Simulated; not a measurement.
A relaxation computed with an electronic-structure code, from input to last step.

```yaml
crystal:
  lattice:
    - [4.0661370098, -4.0460247597, 0.0700013708]
    - [4.0661370098, 4.0460247597, 0.0700013708]
    - [-3.9859573162, 0.0, 3.9631414044]
  atoms:
    - { symbol: Ge, position: [0.2768636195, 0.2768636195, 0.4981150745] }
    - { symbol: Ge, position: [0.7231363805, 0.7231363805, 0.5018849255] }
    - { symbol: Pt, position: [0.2670324391, 0.7329675609, 0.5] }
    - { symbol: Pt, position: [0.7329675609, 0.2670324391, 0.5] }
    - { symbol: Pt, position: [0.7208330189, 0.7208330189, 0.0541891682] }
    - { symbol: Pt, position: [0.2791669811, 0.2791669811, 0.9458108318] }
    - { symbol: Pt, position: [0.8044549809, 0.1955450191, 0.0] }
    - { symbol: Pt, position: [0.1955450191, 0.8044549809, 0.0] }
basis:
  ecutwfc: 420
kpoints:
  mp_grid: { grid: [8, 8, 10] }
hamiltonian:
  xc: pbesol
scf:
  occupations: { method: gaussian, width: 0.1 }
output:
  forces: true
  stress: true
  eigenvalues: true
relax:
  adjacent_minimum: "off"
  f_tol: 0.01
  max_steps: 30
  cell: { stress_tol: 0.1, fix: [volume] }
```

```bash
dft run input.yaml --threads 2 --pin off --max-ram 5120MiB --backend cpu --events-out ev --progress --plain --runs-dir out
```

The calculation used an electronic-structure code, DFT PBEsol, scalar-relativistic, plane waves, PAW.

The volume is held at 1.1 times that of the relaxed cell.

Of 5 frames 4 are shown, positions in Å and forces in eV/Å; the SCF threshold varies from step to step. Steps run on the plane waves of an earlier cell, with a Pulay correction in the pressure. The basis is chosen afresh for the last frame, the zero of the energies, and at times for earlier ones too; energy and pressure step there, also at an unchanged geometry.

```xyz
8
Lattice="4.0661 -4.0460 0.0700 4.0661 4.0460 0.0700 -3.9860 0.0000 3.9631" Properties=species:S:1:pos:R:3:forces:R:3 pbc="T T T" step=1 free_energy_over_end_meV_per_atom=0.99 pressure_GPa=-17.16
Ge    0.2661    0.0000    2.0129    0.0480    0.0000   -0.0013
Ge    3.8803    0.0000    2.0903   -0.0480    0.0000    0.0013
Pt    2.0732    1.8852    2.0516    0.0000   -0.0783    0.0000
Pt    2.0732   -1.8852    2.0516    0.0000    0.0783    0.0000
Pt    5.6460    0.0000    0.3157   -0.0857    0.0000    0.0300
Pt   -1.4997    0.0000    3.7875    0.0857    0.0000   -0.0300
Pt    4.0661   -2.4637    0.0700    0.0000   -0.0720    0.0000
Pt    4.0661    2.4637    0.0700    0.0000    0.0720    0.0000
8
Lattice="4.0762 -4.0500 0.0756 4.0762 4.0500 0.0756 -3.9900 0.0000 3.9439" Properties=species:S:1:pos:R:3:forces:R:3 pbc="T T T" step=2 free_energy_over_end_meV_per_atom=0.20 pressure_GPa=-16.82
Ge    0.2838    0.0000    2.0051    0.0319    0.0000   -0.0014
Ge    3.8785    0.0000    2.0899   -0.0319    0.0000    0.0014
Pt    2.0812    1.8776    2.0475    0.0000    0.0018    0.0000
Pt    2.0812   -1.8776    2.0475    0.0000   -0.0018    0.0000
Pt    5.6429    0.0000    0.3303   -0.0151    0.0000    0.0407
Pt   -1.4806    0.0000    3.7647    0.0151    0.0000   -0.0407
Pt    4.0762   -2.4789    0.0756    0.0000   -0.0236    0.0000
Pt    4.0762    2.4789    0.0756    0.0000    0.0236    0.0000
8
Lattice="4.0790 -4.0507 0.0789 4.0790 4.0507 0.0789 -3.9895 0.0000 3.9373" Properties=species:S:1:pos:R:3:forces:R:3 pbc="T T T" step=3 free_energy_over_end_meV_per_atom=0.02 pressure_GPa=-16.61
Ge    0.3067    0.0000    2.0037    0.0085    0.0000    0.0083
Ge    3.8619    0.0000    2.0913   -0.0085    0.0000   -0.0083
Pt    2.0843    1.8826    2.0475    0.0000   -0.0161    0.0000
Pt    2.0843   -1.8826    2.0475    0.0000    0.0161    0.0000
Pt    5.6363    0.0000    0.3493    0.0060    0.0000   -0.0119
Pt   -1.4678    0.0000    3.7457   -0.0060    0.0000    0.0119
Pt    4.0790   -2.4902    0.0789    0.0000    0.0166    0.0000
Pt    4.0790    2.4902    0.0789    0.0000   -0.0166    0.0000
8
Lattice="4.0819 -4.0494 0.0801 4.0819 4.0494 0.0801 -3.9911 0.0000 3.9346" Properties=species:S:1:pos:R:3:forces:R:3 pbc="T T T" step=5 free_energy_over_end_meV_per_atom=0.00 pressure_GPa=-16.62
Ge    0.3072    0.0000    2.0042   -0.0012    0.0000    0.0008
Ge    3.8655    0.0000    2.0905    0.0012    0.0000   -0.0008
Pt    2.0864    1.8792    2.0474    0.0000    0.0015    0.0000
Pt    2.0864   -1.8792    2.0474    0.0000   -0.0015    0.0000
Pt    5.6432    0.0000    0.3503    0.0044    0.0000    0.0042
Pt   -1.4705    0.0000    3.7444   -0.0044    0.0000   -0.0042
Pt    4.0819   -2.4860    0.0801    0.0000    0.0008    0.0000
Pt    4.0819    2.4860    0.0801    0.0000   -0.0008    0.0000
```

The run took 86 s on 2 threads of AMD EPYC 9R45 96-Core Processor (Zen 5), with other jobs on the host, peak memory 1.5 GiB.

Spin–orbit coupling is left out, which can shift energies with elements as heavy as these.